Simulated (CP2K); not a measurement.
# TaP (I4_1md) in CP2K: notebook

Runs on TaP. Level: PBE. Tasks: single point.

Program: CP2K 2026.2. These are calculated values, not measurements. Logs are shortened: lines on timing, memory, paths and dates and some standing lists are left out, and cuts for length are marked.

## Step 1: Starting point

It takes space group I4_1md (No. 109, tetragonal). The conventional cell has a = 3.325 Å, b = 3.325 Å, c = 11.401 Å, α = 90.00°, β = 90.00°, γ = 90.00°. Ta (site symmetry 2mm) is surrounded by 6 P at 2.53 to 2.54 Å. Around P (site symmetry 2mm) lie 6 Ta at 2.53 to 2.54 Å.

The cell is a database's computed one.

## Step 2: Single point, PBE

tap_scf.inp reads:

```
&GLOBAL
  PROJECT tap_scf
  RUN_TYPE ENERGY_FORCE
  PRINT_LEVEL LOW
&END GLOBAL
&FORCE_EVAL
  METHOD QS
  STRESS_TENSOR ANALYTICAL
  &DFT
    BASIS_SET_FILE_NAME BASIS_MOLOPT_UZH
    POTENTIAL_FILE_NAME POTENTIAL_UZH
    &MGRID
      CUTOFF 450
      REL_CUTOFF 60
      NGRIDS 4
    &END MGRID
    &QS
      METHOD GPW
      EPS_DEFAULT 1.0E-10
    &END QS
    &KPOINTS
      SCHEME MONKHORST-PACK 11 11 11
      GAMMA_CENTERED T
      SYMMETRY T
      SYMMETRY_BACKEND SPGLIB
    &END KPOINTS
    &SCF
      SCF_GUESS ATOMIC
      EPS_SCF 1.0E-6
      MAX_SCF 100
      ADDED_MOS 20
      CHOLESKY OFF
      EPS_EIGVAL 1.0E-7
      &DIAGONALIZATION ON
        ALGORITHM STANDARD
      &END DIAGONALIZATION
      &MIXING ON
        METHOD BROYDEN_MIXING
        ALPHA 0.4
        BETA 1.5
        NBUFFER 8
      &END MIXING
      &SMEAR ON
        METHOD GAUSSIAN
        SIGMA [eV] 0.023
      &END SMEAR
    &END SCF
    &XC
      &XC_FUNCTIONAL PBE
      &END XC_FUNCTIONAL
    &END XC
    &PRINT
      &KPOINTS ON
      &END KPOINTS
      &MULLIKEN ON
      &END MULLIKEN
      &MO ON
        ENERGIES T
        OCCUPATION_NUMBERS T
        &EACH
          QS_SCF 0
        &END EACH
        ADD_LAST NUMERIC
      &END MO
    &END PRINT
  &END DFT
  &SUBSYS
    &CELL
      ABC 6.1665023030 6.1665023030 6.1665023030
      ALPHA_BETA_GAMMA 148.7188640209 148.7188640209 44.8252888980
      PERIODIC XYZ
    &END CELL
    &COORD
      SCALED
      Ta  0.7495844200 0.7495844200 0.0000000000
      Ta  0.4995844200 0.9995844200 0.5000000000
      P   0.1664175700 0.1664175700 0.0000000000
      P   0.9164175700 0.4164175700 0.5000000000
    &END COORD
    &KIND Ta
      BASIS_SET TZVP-MOLOPT-PBE-GTH-q13
      POTENTIAL GTH-PBE-q13
    &END KIND
    &KIND P
      BASIS_SET TZVP-MOLOPT-PBE-GTH-q5
      POTENTIAL GTH-PBE-q5
    &END KIND
    &PRINT
      &ATOMIC_COORDINATES ON
      &END ATOMIC_COORDINATES
      &CELL ON
      &END CELL
    &END PRINT
  &END SUBSYS
  &PRINT
    &FORCES ON
    &END FORCES
    &STRESS_TENSOR ON
    &END STRESS_TENSOR
  &END PRINT
&END FORCE_EVAL
```

Potentials or basis: POTENTIAL_UZH Ta GTH-PBE-q13, P GTH-PBE-q5; TZVP-MOLOPT-PBE-GTH basis.

Started as:

```sh
OMP_NUM_THREADS=1 cp2k.psmp -i tap_scf.inp -o tap_scf.out
```

tap_scf.out:

```text

 CP2K| version string:                                       CP2K version 2026.2
 CP2K| Input file name                                               tap_scf.inp

 GLOBAL| Force Environment number                                              1
 GLOBAL| Basis set file name                                    BASIS_MOLOPT_UZH
 GLOBAL| Potential file name                                       POTENTIAL_UZH
 GLOBAL| MM Potential file name                                     MM_POTENTIAL
 GLOBAL| Coordinate file name                                      __STD_INPUT__
 GLOBAL| Method name                                                        CP2K
 GLOBAL| Project name                                                    tap_scf
 GLOBAL| Run type                                                   ENERGY_FORCE
 GLOBAL| FFT library                                                       FFTW3
[... 6 lines left out ...]
 GLOBAL| Total number of message passing processes                             1
 GLOBAL| Number of threads for this process                                    1
 GLOBAL| CPU model name                                                  UNKNOWN

 CELL| Volume [angstrom^3]:                                            63.024733
 CELL| Vector a [angstrom]:       6.167     0.000     0.000   |a| =     6.166502
 CELL| Vector b [angstrom]:       4.374     4.347     0.000   |b| =     6.166502
 CELL| Vector c [angstrom]:      -5.270    -2.174     2.351   |c| =     6.166502
 CELL| Angle (b,c), alpha [degree]:                                   148.718864
 CELL| Angle (a,c), beta  [degree]:                                   148.718864
 CELL| Angle (a,b), gamma [degree]:                                    44.825289
 CELL| Numerically orthorhombic:                                              NO
 CELL| Periodicity                                                           XYZ

 CELL_REF| Volume [angstrom^3]:                                        63.024733
 CELL_REF| Vector a [angstrom     6.167     0.000     0.000   |a| =     6.166502
 CELL_REF| Vector b [angstrom     4.374     4.347     0.000   |b| =     6.166502
 CELL_REF| Vector c [angstrom    -5.270    -2.174     2.351   |c| =     6.166502
 CELL_REF| Angle (b,c), alpha [degree]:                               148.718864
 CELL_REF| Angle (a,c), beta  [degree]:                               148.718864
 CELL_REF| Angle (a,b), gamma [degree]:                                44.825289
 CELL_REF| Numerically orthorhombic:                                          NO
 CELL_REF| Periodicity                                                       XYZ
[... 10 lines left out ...]

  Total number of            - Atomic kinds:                                   2
                             - Atoms:                                          4
                             - Shell sets:                                     4
                             - Shells:                                        36
                             - Primitive Cartesian functions:                 20
                             - Cartesian basis functions:                    118
                             - Spherical basis functions:                    104

  Maximum angular momentum of- Orbital basis functions:                        3
                             - Local part of the GTH pseudopotential:          2
                             - Non-local part of the GTH pseudopotential:      4

 MODULE QUICKSTEP: ATOMIC COORDINATES IN ANGSTROM

   Atom Kind Element         X             Y             Z       Z(eff)     Mass
      1    1 Ta   73      7.900735      3.258488      0.000000  13.0000 180.9479
      2    1 Ta   73      4.817484      3.258488      1.175565  13.0000 180.9479
      3    2 P    15      1.754067      0.723427      0.000000   5.0000  30.9738
      4    2 P    15      4.837318      0.723427      1.175565   5.0000  30.9738

 SCF PARAMETERS         Density guess:                                    ATOMIC
                        --------------------------------------------------------
                        max_scf:                                             100
[... 7 lines left out ...]
                        --------------------------------------------------------
                        level_shift [a.u.]:                             0.000000
                        added MOs                                        20    0
                        --------------------------------------------------------
                        Mixing method:                            BROYDEN_MIXING
                                                charge density mixing in g-space
                        --------------------------------------------------------
                        Smear method:                                   GAUSSIAN
                        Smearing width (sigma) [a.u.]:                  8.45E-04
                        Accuracy threshold:                             1.00E-10
                        --------------------------------------------------------
                        No outer SCF

 *******************************************************************************
                                    Kpoints
 *******************************************************************************
 BRILLOUIN| K-point scheme                                        Monkhorst-Pack
 BRILLOUIN| K-Point grid                                            11   11   11
 BRILLOUIN| Gamma-centered k-point mesh                                     ON
 BRILLOUIN| K-point symmetry accuracy                               0.100000E-05
 BRILLOUIN| K-Point point group symmetrization                                ON
 BRILLOUIN| Symmetry backend                                             SPGLIB
 BRILLOUIN| Symmetry reduction method                                    SPGLIB
 BRILLOUIN| Wavefunction type                                            COMPLEX
 BRILLOUIN| List of Kpoints [2 Pi/Bohr]                                      126
 BRILLOUIN| Number           Weight            X              Y              Z
 BRILLOUIN|     1           0.00601       -0.45455       -0.45455       -0.45455
 BRILLOUIN|     2           0.00601       -0.45455       -0.45455       -0.36364
 BRILLOUIN|     3           0.00601       -0.45455       -0.45455       -0.27273
 BRILLOUIN|     4           0.00601       -0.45455       -0.45455       -0.18182
 BRILLOUIN|     5           0.00601       -0.45455       -0.45455       -0.09091
 BRILLOUIN|     6           0.00150       -0.45455       -0.45455        0.45455
[... 32 lines left out ...]
 BRILLOUIN|    39           0.01202       -0.45455        0.09091        0.09091
 BRILLOUIN|    40           0.00601       -0.45455        0.09091        0.18182
 [... further k-points ...]
 *******************************************************************************

 Extrapolation method: initial_guess

 Number of electrons:                                                         36
 Number of occupied orbitals:                                                 18
 Number of molecular orbitals:                                                38

 Number of orbital functions:                                                104
 Number of independent orbital functions:                                    104

 SCF WAVEFUNCTION OPTIMIZATION

  Step     Update method      Time    Convergence         Total energy    Change
  ------------------------------------------------------------------------------
     1 NoMix/Diag. 0.40E+00   18.2     0.83130815      -130.8635380424 -1.31E+02
     2 Broy./Diag. 0.40E+00   16.2     0.03403365      -130.8229047419  4.06E-02
     3 Broy./Diag. 0.40E+00   16.3     0.05539138      -130.1749572987  6.48E-01
     4 Broy./Diag. 0.40E+00   16.3     0.00762455      -129.7407877765  4.34E-01
     5 Broy./Diag. 0.40E+00   16.2     0.00173631      -129.7129529630  2.78E-02
     6 Broy./Diag. 0.40E+00   16.2     0.00076325      -129.6811288213  3.18E-02
     7 Broy./Diag. 0.40E+00   16.3     0.00019530      -129.6772422746  3.89E-03
     8 Broy./Diag. 0.40E+00   16.8     0.00009513      -129.6747292927  2.51E-03
     9 Broy./Diag. 0.40E+00   16.7     0.00004641      -129.6750037313 -2.74E-04
    10 Broy./Diag. 0.40E+00   16.7     0.00001662      -129.6751186235 -1.15E-04
    11 Broy./Diag. 0.40E+00   16.8     0.00000254      -129.6752243504 -1.06E-04
    12 Broy./Diag. 0.40E+00   16.7     0.00000031      -129.6752255742 -1.22E-06

  *** SCF run converged in    12 steps ***

  Electronic density on regular grids:        -36.0000000000       -0.0000000000
  Core density on regular grids:               35.9999999957       -0.0000000043
  Total charge density on r-space grids:       -0.0000000043
  Total charge density g-space grids:          -0.0000000043

  Overlap energy of the core charge distribution:               0.00000000119783
  Self energy of the core charge distribution:               -206.06499809476855
  Core Hamiltonian energy:                                     44.44416956302174
  Hartree energy:                                              49.19533453652129
  Exchange-correlation energy:                                -17.24972629833447
  Smearing free energy correction:                             -0.00000528172011
  Fermi energy:                                                 0.44375631465083

  Total energy:                                              -129.67522557415103
  Total energy (extrapolated to sigma->0):                   -129.67522293329097

 MO| EIGENVALUES AND OCCUPATION NUMBERS FOR K POINT 1
 MO|
 MO|  Index      Eigenvalue [a.u.]        Eigenvalue [eV]             Occupation
 MO|      1              -2.049509             -55.769984               2.000000
 MO|      2              -2.049429             -55.767810               2.000000
 MO|      3              -0.833089             -22.669509               2.000000
 MO|      4              -0.832966             -22.666156               2.000000
 MO|      5              -0.831219             -22.618619               2.000000
 MO|      6              -0.829732             -22.578148               2.000000
[... 30 lines left out ...]
 MO|     37               1.023914              27.862105               0.000000
 MO|     38               1.031073              28.056912               0.000000
 MO| Sum:                                                              36.000000
 MO| E(Fermi):            0.443756 a.u.         12.075223 eV
 MO| Band gap:            0.097936 a.u.          2.664975 eV
[... 544 lines left out ...]
 MO|      1              -2.049304             -55.764396               2.000000
 MO|      2              -2.049115             -55.759254               2.000000
 MO|      3              -0.839254             -22.837261               2.000000
 MO|      4              -0.834358             -22.704032               2.000000
 MO|      5              -0.832819             -22.662162               2.000000
 MO|      6              -0.830583             -22.601315               2.000000
[... 30 lines left out ...]
 MO|     37               1.047891              28.514553               0.000000
 MO|     38               1.088904              29.630598               0.000000
 MO| Sum:                                                              36.000000
 MO| E(Fermi):            0.443756 a.u.         12.075223 eV
 MO| Band gap:            0.081363 a.u.          2.214005 eV

 [... the levels of further k-points ...]

 !-----------------------------------------------------------------------------!
                     Mulliken Population Analysis

 #  Atom  Element  Kind  Atomic population                           Net charge
       1     Ta       1         12.908046                              0.091954
       2     Ta       1         12.908046                              0.091954
       3     P        2          5.091954                             -0.091954
       4     P        2          5.091954                             -0.091954
 # Total charge                             36.000000                  0.000000

 !-----------------------------------------------------------------------------!

 ENERGY| Total FORCE_EVAL ( QS ) energy [hartree]           -129.675228269669873

 FORCES| Atomic forces [hartree/bohr]
 FORCES|   Atom     x               y               z               |f|
 FORCES|      1 -2.24550650E-04 -9.26127986E-05  2.75452703E-09   2.42899413E-04
 FORCES|      2 -2.24548311E-04 -9.26120742E-05  1.95086547E-09   2.42896974E-04
 FORCES|      3  2.26345829E-04  9.33516413E-05  3.23882632E-09   2.44840689E-04
 FORCES|      4  2.26344956E-04  9.33544761E-05 -8.02633246E-09   2.44840964E-04
 FORCES| Sum     3.59182478E-06  1.48124462E-06 -8.21136433E-11
 FORCES| Total atomic force                                       3.88526587E-06

 STRESS| Analytical stress tensor [bar]
 STRESS|                        x                   y                   z
 STRESS|      x        5.19107200662E+03  -1.54716730920E+03  -5.12446879223E-02
 STRESS|      y       -1.54716730920E+03   8.30450267824E+03  -1.22623119931E-02
 STRESS|      z       -5.12446879223E-02  -1.22623119931E-02   8.94268533692E+03
 STRESS| 1/3 Trace                                             7.47942000726E+03
 STRESS| Determinant                                           3.64106304542E+11

 STRESS| Eigenvectors and eigenvalues of the analytical stress tensor [bar]
 STRESS|                        1                   2                   3
 STRESS| Eigenvalues   4.55300049125E+03   8.94257359105E+03   8.94268593948E+03
 STRESS|      x           0.924467034492     -0.380238439081     -0.027918301937
 STRESS|      y           0.381261986037      0.921987459970      0.067664035218
 STRESS|      z           0.000011857156     -0.073197357223      0.997317475408
```

It took 3.8 min on 1 thread of Arm Neoverse V1, shared host; peak memory 0.74 GiB.

What came out:

```yaml
Free_energy: -3528.6424 eV
Pressure: 0.7 GPa
Largest_force: 0.013 eV/Å
Band_gap_on_the_k_mesh: none (metal or under the smearing width)
Mulliken_charges: Ta +0.09; P -0.09 e
```

Forces in eV/Å, atoms in the order of the input:
```
Ta  -0.012 -0.005  0.000
Ta  -0.012 -0.005  0.000
P    0.012  0.005  0.000
P    0.012  0.005  0.000
```

Caveat: Mulliken charges move with the basis; the basis of atomic orbitals isn't converged, which shifts pressures, moduli and gaps.

## Step 3: Single point, PBE

Edit tap_scf.inp of step 2 so:

```diff
@@ -44,3 +44,3 @@
         METHOD GAUSSIAN
-        SIGMA [eV] 0.023
+        SIGMA [eV] 0.024
       &END SMEAR
@@ -64,2 +64,16 @@
       &END MO
+      &LOWDIN ON
+      &END LOWDIN
+      &HIRSHFELD ON
+        SHAPE_FUNCTION DENSITY
+      &END HIRSHFELD
+      &E_DENSITY_CUBE ON
+        STRIDE 1
+      &END E_DENSITY_CUBE
+      &V_HARTREE_CUBE ON
+        STRIDE 1
+      &END V_HARTREE_CUBE
+      &ELF_CUBE ON
+        STRIDE 1
+      &END ELF_CUBE
     &END PRINT
@@ -68,4 +82,5 @@
     &CELL
-      ABC 6.1665023030 6.1665023030 6.1665023030
-      ALPHA_BETA_GAMMA 148.7188640209 148.7188640209 44.8252888980
+      A 6.1665023030 0.0000000000 0.0000000000
+      B 4.3736513258 4.3470593202 0.0000000000
+      C -5.2700768144 -2.1735296601 2.3511294818
       PERIODIC XYZ
@@ -92,2 +107,4 @@
       &END CELL
+      &SYMMETRY ON
+      &END SYMMETRY
     &END PRINT
```

Potentials or basis: POTENTIAL_UZH Ta GTH-PBE-q13, P GTH-PBE-q5; TZVP-MOLOPT-PBE-GTH basis.

Started as:

```sh
OMP_NUM_THREADS=1 cp2k.psmp -i tap_scf.inp -o tap_scf.out
```

It took 4.2 min on 1 thread of Arm Neoverse V1, shared host; peak memory 0.76 GiB.

It converged, with:

```
Free energy            : -3528.6424 eV
Pressure               : 0.7 GPa
Largest force          : 0.013 eV/Å
Band gap on the k mesh : none (metal or under the smearing width)
Mulliken charges       : Ta +0.09; P -0.09 e
Hirshfeld charges      : Ta +0.13; P -0.13 e
```

Forces on the atoms (eV/Å):
```
Ta  -0.012 -0.005  0.000
Ta  -0.012 -0.005  0.000
P    0.012  0.005  0.000
P    0.012  0.005  0.000
```

Stress tensor (GPa, compression positive):
```
 0.52 -0.16  0.00
-0.16  0.83  0.00
 0.00  0.00  0.90
```

Levels at points of the mesh, in eV from the Fermi level:
| k point | band 16 | band 17 | band 18 | band 19 | band 20 | band 21 |
| --- | --- | --- | --- | --- | --- | --- |
| (0.00, 0.00, 0.00) | -1.95 | -1.62 | -1.62 | 1.07 | 2.04 | 2.66 |

Caveat: Mulliken charges move with the basis; the basis of atomic orbitals isn't converged, which shifts pressures, moduli and gaps.
